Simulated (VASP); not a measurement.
# TiAs (P6_3/mmc) in VASP: a series of runs, part 8 of 8

VASP 6.6.1.

### Step 115. Equation of state, PBE, 18.19 Å³/atom

The input, INCAR:

```
  PREC = Accurate
  ENCUT = 450
  EDIFF = 1E-7
  ISMEAR = 0
  SIGMA = 0.1
  LREAL = F
  LASPH = T
  NELM = 100
  ALGO = Normal
  ISIF = 2
  LWAVE = F
  LCHARG = F
  GGA = PE
  ADDGRID = F
```

The input, KPOINTS:

```
regular mesh
0
Gamma
  15 15 8
```

The input, POSCAR:

```
TiAs
1.0
    3.7166273721      0.0000000000      0.0000000000
   -1.8583136860      3.2186937206      0.0000000000
    0.0000000000      0.0000000000      6.0833111867
As Ti
2 2
Direct
    0.3333333333      0.6666666667      0.2500000000
    0.6666666667      0.3333333333      0.7500000000
    0.0000000000      0.0000000000      0.0000000000
    0.0000000000      0.0000000000      0.5000000000
```

Command:

```console
> cat potpaw_PBE.64/As/POTCAR potpaw_PBE.64/Ti/POTCAR > POTCAR
> mpirun -np 1 vasp_std > vasp.out
```

It took 71 s on 1 thread of Intel Xeon Platinum 8559C (Emerald Rapids), shared host; peak memory 0.25 GiB.

These settings aren't checked as converged: the numbers below hold their error.

What came out:

| Item | Value |
| --- | --- |
| Free energy | -28.4576 eV |
| Pressure | -2.8 GPa |
| Band gap on the k mesh | none (metal or under the smearing width) |

### Step 116. Equation of state, PBE, 17.13 Å³/atom

Edit INCAR of step 115 so:

```diff
@@ -3,3 +3,3 @@
   EDIFF = 1E-7
-  ISMEAR = 0
+  ISMEAR = -1
   SIGMA = 0.1
```

KPOINTS is that of step 115.

The input, POSCAR:

```
TiAs
1.0
    3.6430113493      0.0000000000      0.0000000000
   -1.8215056747      3.1549403748      0.0000000000
    0.0000000000      0.0000000000      5.9628177581
As Ti
2 2
Direct
    0.3333333333      0.6666666667      0.2500000000
    0.6666666667      0.3333333333      0.7500000000
    0.0000000000      0.0000000000      0.0000000000
    0.0000000000      0.0000000000      0.5000000000
```

Command:

```console
> cat potpaw_PBE.64/As/POTCAR potpaw_PBE.64/Ti/POTCAR > POTCAR
> mpirun -np 1 vasp_std > vasp.out
```

It took 64 s on 1 thread of Intel Xeon Platinum 8559C (Emerald Rapids), shared host; peak memory 0.25 GiB.

These settings aren't checked as converged: the numbers below hold their error.

Results:

```
Free energy            : -28.4823 eV
Pressure               : 4.8 GPa
Band gap on the k mesh : none (metal or under the smearing width)
```

### Step 117. Equation of state, PBE, 18.19 Å³/atom

INCAR is that of step 116.

KPOINTS is that of step 116.

The input, POSCAR:

```
TiAs
1.0
    3.7166273721      0.0000000000      0.0000000000
   -1.8583136860      3.2186937206      0.0000000000
    0.0000000000      0.0000000000      6.0833111867
As Ti
2 2
Direct
    0.3333333333      0.6666666667      0.2500000000
    0.6666666667      0.3333333333      0.7500000000
    0.0000000000      0.0000000000      0.0000000000
    0.0000000000      0.0000000000      0.5000000000
```

Potentials or basis: VASP PAW PBE potentials, release 64 (As, Ti).

Command:

```console
> cat potpaw_PBE.64/As/POTCAR potpaw_PBE.64/Ti/POTCAR > POTCAR
> mpirun -np 1 vasp_std > vasp.out
```

It took 80 s on 1 thread of Intel Xeon Platinum 8559C (Emerald Rapids), shared host; peak memory 0.25 GiB.

The run converged, but some of its settings lie outside the range that counts as converged, so its numbers aren't taken as properties of the crystal.

What came out:

```
Free energy            : -28.5049 eV
Pressure               : -2.7 GPa
Band gap on the k mesh : none (metal or under the smearing width)
```

### Step 118. Equation of state, PBE, 17.13 Å³/atom

Edit INCAR of step 117 so:

```diff
@@ -1,5 +1,5 @@
   PREC = Accurate
-  ENCUT = 450
+  ENCUT = 900
   EDIFF = 1E-7
-  ISMEAR = -1
+  ISMEAR = 1
   SIGMA = 0.1
```

The input, KPOINTS:

```
regular mesh
0
Gamma
  11 11 6
```

The input, POSCAR:

```
TiAs
1.0
    3.6430113493      0.0000000000      0.0000000000
   -1.8215056747      3.1549403748      0.0000000000
    0.0000000000      0.0000000000      5.9628177581
As Ti
2 2
Direct
    0.3333333333      0.6666666667      0.2500000000
    0.6666666667      0.3333333333      0.7500000000
    0.0000000000      0.0000000000      0.0000000000
    0.0000000000      0.0000000000      0.5000000000
```

Command:

```console
> cat potpaw_PBE.64/As/POTCAR potpaw_PBE.64/Ti/POTCAR > POTCAR
> mpirun -np 1 vasp_std > vasp.out
```

Run time: 1.7 min. Hardware: 1 thread of Intel Xeon Platinum 8559C (Emerald Rapids), shared host; peak memory 0.35 GiB.

These settings aren't checked as converged: the numbers below hold their error.

Results:

```
Free energy            : -28.4344 eV
Pressure               : 4.6 GPa
Band gap on the k mesh : none (metal or under the smearing width)
```

### Step 119. Equation of state, PBE, 18.19 Å³/atom

INCAR is that of step 118.

KPOINTS is that of step 118.

The input, POSCAR:

```
TiAs
1.0
    3.7166273721      0.0000000000      0.0000000000
   -1.8583136860      3.2186937206      0.0000000000
    0.0000000000      0.0000000000      6.0833111867
As Ti
2 2
Direct
    0.3333333333      0.6666666667      0.2500000000
    0.6666666667      0.3333333333      0.7500000000
    0.0000000000      0.0000000000      0.0000000000
    0.0000000000      0.0000000000      0.5000000000
```

Command:

```console
> cat potpaw_PBE.64/As/POTCAR potpaw_PBE.64/Ti/POTCAR > POTCAR
> mpirun -np 1 vasp_std > vasp.out
```

Run time: 98 s. Hardware: 1 thread of Intel Xeon Platinum 8559C (Emerald Rapids), shared host; peak memory 0.36 GiB.

The run converged, but some of its settings lie outside the range that counts as converged, so its numbers aren't taken as properties of the crystal.

Results:

| Quantity | Value |
| --- | --- |
| Free energy | -28.4522 eV |
| Pressure | -2.9 GPa |
| Band gap on the k mesh | none (metal or under the smearing width) |

### Step 120. Equation of state, PBE, 17.13 Å³/atom

Edit INCAR of step 119 so:

```diff
@@ -1,3 +1,3 @@
-  PREC = Accurate
-  ENCUT = 900
+  PREC = Low
+  ENCUT = 550
   EDIFF = 1E-7
```

The input, KPOINTS:

```
regular mesh
0
Gamma
  15 15 8
```

The input, POSCAR:

```
TiAs
1.0
    3.6430113493      0.0000000000      0.0000000000
   -1.8215056747      3.1549403748      0.0000000000
    0.0000000000      0.0000000000      5.9628177581
As Ti
2 2
Direct
    0.3333333333      0.6666666667      0.2500000000
    0.6666666667      0.3333333333      0.7500000000
    0.0000000000      0.0000000000      0.0000000000
    0.0000000000      0.0000000000      0.5000000000
```

Potentials or basis: VASP PAW PBE potentials, release 64 (As, Ti).

Command:

```console
> cat potpaw_PBE.64/As/POTCAR potpaw_PBE.64/Ti/POTCAR > POTCAR
> mpirun -np 1 vasp_std > vasp.out
```

Run time: 49 s. Hardware: 1 thread of Intel Xeon Platinum 8559C (Emerald Rapids), shared host; peak memory 0.23 GiB.

These settings aren't checked as converged: the numbers below hold their error.

What came out:

* Free energy: -28.4304 eV
* Pressure: 4.6 GPa
* Band gap on the k mesh: none (metal or under the smearing width)

### Step 121. Equation of state, PBE, 18.19 Å³/atom

INCAR is that of step 120.

KPOINTS is that of step 120.

The input, POSCAR:

```
TiAs
1.0
    3.7166273721      0.0000000000      0.0000000000
   -1.8583136860      3.2186937206      0.0000000000
    0.0000000000      0.0000000000      6.0833111867
As Ti
2 2
Direct
    0.3333333333      0.6666666667      0.2500000000
    0.6666666667      0.3333333333      0.7500000000
    0.0000000000      0.0000000000      0.0000000000
    0.0000000000      0.0000000000      0.5000000000
```

Command:

```console
> cat potpaw_PBE.64/As/POTCAR potpaw_PBE.64/Ti/POTCAR > POTCAR
> mpirun -np 1 vasp_std > vasp.out
```

It took 52 s on 1 thread of Intel Xeon Platinum 8559C (Emerald Rapids), shared host; peak memory 0.24 GiB.

The run converged, but some of its settings lie outside the range that counts as converged, so its numbers aren't taken as properties of the crystal.

Results:

| Property | Result |
| --- | --- |
| Free energy | -28.4487 eV |
| Pressure | -2.8 GPa |
| Band gap on the k mesh | none (metal or under the smearing width) |

### Step 122. Equation of state, PBE, 17.13 Å³/atom

Edit INCAR of step 121 so:

```diff
@@ -1,2 +1,2 @@
-  PREC = Low
+  PREC = Normal
   ENCUT = 550
```

KPOINTS is that of step 121.

The input, POSCAR:

```
TiAs
1.0
    3.6430113493      0.0000000000      0.0000000000
   -1.8215056747      3.1549403748      0.0000000000
    0.0000000000      0.0000000000      5.9628177581
As Ti
2 2
Direct
    0.3333333333      0.6666666667      0.2500000000
    0.6666666667      0.3333333333      0.7500000000
    0.0000000000      0.0000000000      0.0000000000
    0.0000000000      0.0000000000      0.5000000000
```

Command:

```console
> cat potpaw_PBE.64/As/POTCAR potpaw_PBE.64/Ti/POTCAR > POTCAR
> mpirun -np 1 vasp_std > vasp.out
```

Wall time 47 s (1 thread of Intel Xeon Platinum 8559C (Emerald Rapids), shared host); peak memory 0.26 GiB.

The run converged, but some of its settings lie outside the range that counts as converged, so its numbers aren't taken as properties of the crystal.

What came out:

| Item | Value |
| --- | --- |
| Free energy | -28.4307 eV |
| Pressure | 4.6 GPa |
| Band gap on the k mesh | none (metal or under the smearing width) |

### Step 123. Equation of state, PBE, 18.19 Å³/atom

INCAR is that of step 122.

KPOINTS is that of step 122.

The input, POSCAR:

```
TiAs
1.0
    3.7166273721      0.0000000000      0.0000000000
   -1.8583136860      3.2186937206      0.0000000000
    0.0000000000      0.0000000000      6.0833111867
As Ti
2 2
Direct
    0.3333333333      0.6666666667      0.2500000000
    0.6666666667      0.3333333333      0.7500000000
    0.0000000000      0.0000000000      0.0000000000
    0.0000000000      0.0000000000      0.5000000000
```

Potentials or basis: VASP PAW PBE potentials, release 64 (As, Ti).

Command:

```console
> cat potpaw_PBE.64/As/POTCAR potpaw_PBE.64/Ti/POTCAR > POTCAR
> mpirun -np 1 vasp_std > vasp.out
```

Run time: 52 s. Hardware: 1 thread of Intel Xeon Platinum 8559C (Emerald Rapids), shared host; peak memory 0.27 GiB.

These settings aren't checked as converged: the numbers below hold their error.

What came out:

* Free energy: -28.4488 eV
* Pressure: -2.8 GPa
* Band gap on the k mesh: none (metal or under the smearing width)

### Step 124. Equation of state, PBE, 17.13 Å³/atom

Edit INCAR of step 123 so:

```diff
@@ -1,2 +1,2 @@
-  PREC = Normal
+  PREC = Accurate
   ENCUT = 550
@@ -5,3 +5,3 @@
   SIGMA = 0.1
-  LREAL = F
+  LREAL = Auto
   LASPH = T
```

KPOINTS is that of step 123.

The input, POSCAR:

```
TiAs
1.0
    3.6430113493      0.0000000000      0.0000000000
   -1.8215056747      3.1549403748      0.0000000000
    0.0000000000      0.0000000000      5.9628177581
As Ti
2 2
Direct
    0.3333333333      0.6666666667      0.2500000000
    0.6666666667      0.3333333333      0.7500000000
    0.0000000000      0.0000000000      0.0000000000
    0.0000000000      0.0000000000      0.5000000000
```

Command:

```console
> cat potpaw_PBE.64/As/POTCAR potpaw_PBE.64/Ti/POTCAR > POTCAR
> mpirun -np 1 vasp_std > vasp.out
```

Run time: 2.9 min. Hardware: 1 thread of Intel Xeon Platinum 8559C (Emerald Rapids), shared host; peak memory 0.23 GiB.

These settings aren't checked as converged: the numbers below hold their error.

Results:

| Item | Value |
| --- | --- |
| Free energy | -28.4310 eV |
| Pressure | 4.7 GPa |
| Band gap on the k mesh | none (metal or under the smearing width) |

### Step 125. Equation of state, PBE, 18.19 Å³/atom

INCAR is that of step 124.

KPOINTS is that of step 124.

The input, POSCAR:

```
TiAs
1.0
    3.7166273721      0.0000000000      0.0000000000
   -1.8583136860      3.2186937206      0.0000000000
    0.0000000000      0.0000000000      6.0833111867
As Ti
2 2
Direct
    0.3333333333      0.6666666667      0.2500000000
    0.6666666667      0.3333333333      0.7500000000
    0.0000000000      0.0000000000      0.0000000000
    0.0000000000      0.0000000000      0.5000000000
```

Command:

```console
> cat potpaw_PBE.64/As/POTCAR potpaw_PBE.64/Ti/POTCAR > POTCAR
> mpirun -np 1 vasp_std > vasp.out
```

It took 2 min on 1 thread of Intel Xeon Platinum 8559C (Emerald Rapids), shared host; peak memory 0.24 GiB.

These settings aren't checked as converged: the numbers below hold their error.

Results:

| Quantity | Value |
| --- | --- |
| Free energy | -28.4489 eV |
| Pressure | -2.9 GPa |
| Band gap on the k mesh | none (metal or under the smearing width) |

### Step 126. Equation of state, PBE, 17.13 Å³/atom

Edit INCAR of step 125 so:

```diff
@@ -2,6 +2,6 @@
   ENCUT = 550
-  EDIFF = 1E-7
+  EDIFF = 1E-5
   ISMEAR = 1
   SIGMA = 0.1
-  LREAL = Auto
+  LREAL = F
   LASPH = T
```

KPOINTS is that of step 125.

The input, POSCAR:

```
TiAs
1.0
    3.6430113493      0.0000000000      0.0000000000
   -1.8215056747      3.1549403748      0.0000000000
    0.0000000000      0.0000000000      5.9628177581
As Ti
2 2
Direct
    0.3333333333      0.6666666667      0.2500000000
    0.6666666667      0.3333333333      0.7500000000
    0.0000000000      0.0000000000      0.0000000000
    0.0000000000      0.0000000000      0.5000000000
```

Potentials or basis: VASP PAW PBE potentials, release 64 (As, Ti).

Command:

```console
> cat potpaw_PBE.64/As/POTCAR potpaw_PBE.64/Ti/POTCAR > POTCAR
> mpirun -np 1 vasp_std > vasp.out
```

It took 56 s on 1 thread of Intel Xeon Platinum 8559C (Emerald Rapids), shared host; peak memory 0.29 GiB.

The run converged, but some of its settings lie outside the range that counts as converged, so its numbers aren't taken as properties of the crystal.

Results:

| Quantity | Value |
| --- | --- |
| Free energy | -28.4307 eV |
| Pressure | 4.6 GPa |
| Band gap on the k mesh | none (metal or under the smearing width) |

### Step 127. Equation of state, PBE, 18.19 Å³/atom

INCAR is that of step 126.

KPOINTS is that of step 126.

The input, POSCAR:

```
TiAs
1.0
    3.7166273721      0.0000000000      0.0000000000
   -1.8583136860      3.2186937206      0.0000000000
    0.0000000000      0.0000000000      6.0833111867
As Ti
2 2
Direct
    0.3333333333      0.6666666667      0.2500000000
    0.6666666667      0.3333333333      0.7500000000
    0.0000000000      0.0000000000      0.0000000000
    0.0000000000      0.0000000000      0.5000000000
```

Command:

```console
> cat potpaw_PBE.64/As/POTCAR potpaw_PBE.64/Ti/POTCAR > POTCAR
> mpirun -np 1 vasp_std > vasp.out
```

Wall time 58 s (1 thread of Intel Xeon Platinum 8559C (Emerald Rapids), shared host); peak memory 0.29 GiB.

The run converged, but some of its settings lie outside the range that counts as converged, so its numbers aren't taken as properties of the crystal.

What came out:

| Item | Value |
| --- | --- |
| Free energy | -28.4488 eV |
| Pressure | -2.9 GPa |
| Band gap on the k mesh | none (metal or under the smearing width) |

### Step 128. Equation of state, PBE, 17.13 Å³/atom

Edit INCAR of step 127 so:

```diff
@@ -1,4 +1,4 @@
   PREC = Accurate
-  ENCUT = 550
-  EDIFF = 1E-5
+  ENCUT = 450
+  EDIFF = 1E-7
   ISMEAR = 1
```

The input, KPOINTS:

```
regular mesh
0
Gamma
  18 18 10
```

The input, POSCAR:

```
TiAs
1.0
    3.6430113493      0.0000000000      0.0000000000
   -1.8215056747      3.1549403748      0.0000000000
    0.0000000000      0.0000000000      5.9628177581
As Ti
2 2
Direct
    0.3333333333      0.6666666667      0.2500000000
    0.6666666667      0.3333333333      0.7500000000
    0.0000000000      0.0000000000      0.0000000000
    0.0000000000      0.0000000000      0.5000000000
```

Command:

```console
> cat potpaw_PBE.64/As/POTCAR potpaw_PBE.64/Ti/POTCAR > POTCAR
> mpirun -np 1 vasp_std > vasp.out
```

Wall time 1.8 min (1 thread of Intel Xeon Platinum 8559C (Emerald Rapids), shared host); peak memory 0.31 GiB.

These settings aren't checked as converged: the numbers below hold their error.

What came out:

```
Free energy            : -28.4290 eV
Pressure               : 4.6 GPa
Band gap on the k mesh : none (metal or under the smearing width)
```

### Step 129. Equation of state, PBE, 18.19 Å³/atom

INCAR is that of step 128.

KPOINTS is that of step 128.

The input, POSCAR:

```
TiAs
1.0
    3.7166273721      0.0000000000      0.0000000000
   -1.8583136860      3.2186937206      0.0000000000
    0.0000000000      0.0000000000      6.0833111867
As Ti
2 2
Direct
    0.3333333333      0.6666666667      0.2500000000
    0.6666666667      0.3333333333      0.7500000000
    0.0000000000      0.0000000000      0.0000000000
    0.0000000000      0.0000000000      0.5000000000
```

Potentials or basis: VASP PAW PBE potentials, release 64 (As, Ti).

Command:

```console
> cat potpaw_PBE.64/As/POTCAR potpaw_PBE.64/Ti/POTCAR > POTCAR
> mpirun -np 1 vasp_std > vasp.out
```

It took 2.1 min on 1 thread of Intel Xeon Platinum 8559C (Emerald Rapids), shared host; peak memory 0.32 GiB.

The run converged, but some of its settings lie outside the range that counts as converged, so its numbers aren't taken as properties of the crystal.

What came out:

```
Free energy            : -28.4475 eV
Pressure               : -2.8 GPa
Band gap on the k mesh : none (metal or under the smearing width)
```
